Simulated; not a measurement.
TiPbO3, DFT, PBE, all-electron LAPW, scalar-relativistic, run on 2 threads of Intel(R) Xeon(R) 6975P-C (Granite Rapids) on a shared host.

The cell comes from COD entry 2107521, which wasn't checked; take it as a given geometry. The listed cell was then made from it by scaling, straining or moving an atom.

Command: `dft run input.yaml --threads 2 --pin off --max-ram 8192MiB --backend cpu --events-out ev --progress --plain --runs-dir out`

```yaml
crystal:
  lattice:
    - [3.8992, 0.019496, 0.019496]
    - [0.019496, 3.8992, 0.019496]
    - [0.0207495, 0.0207495, 4.1499]
  atoms:
    - { symbol: Ti, position: [0.5, 0.5, 0.5382] }
    - { symbol: Pb, position: [0.0, 0.0, 0.0] }
    - { symbol: O, position: [0.5, 0.5, 0.113] }
    - { symbol: O, position: [0.5, 0.0, 0.615] }
    - { symbol: O, position: [0.0, 0.5, 0.615] }
kpoints:
  mp_grid: { grid: [9, 9, 8] }
  band_path:
    path:
      - [0.0, 0.0, 0.0]
      - [0.4950862661, -0.4950862661, 0.0]
      - [-0.4950862661, -0.5049137339, 0.0]
      - [-0.5, -0.5, 0.0]
      - [0.0, 0.0, 0.0]
      - [-0.5, -0.5, -0.5]
      - [-0.4904693761, -0.5095306239, -0.5]
      - [0.4904693761, -0.4904693761, -0.5]
      - [0.0, 0.0, -0.5]
    npoints: 5
scf:
  occupations: { method: fermi_dirac, width: 0.03 }
hamiltonian:
  xc: pbe
  pseudopotentials: { kind: all_electron, lapw: { basis_error: 0.0005 } }
output:
  forces: true
  stress: true
  eigenvalues: true
```

Question: How large is the problem that the program sets up?

Answer: 185 irreducible k-points, 1801 plane waves at Γ, 58 bands.

Question: About how long does it take, and how much memory does it use?

Answer: 4.2 min of wall time for 15 SCF iterations, with a peak of 2.2 GiB. Times on shared machines scatter by tens of per cent.
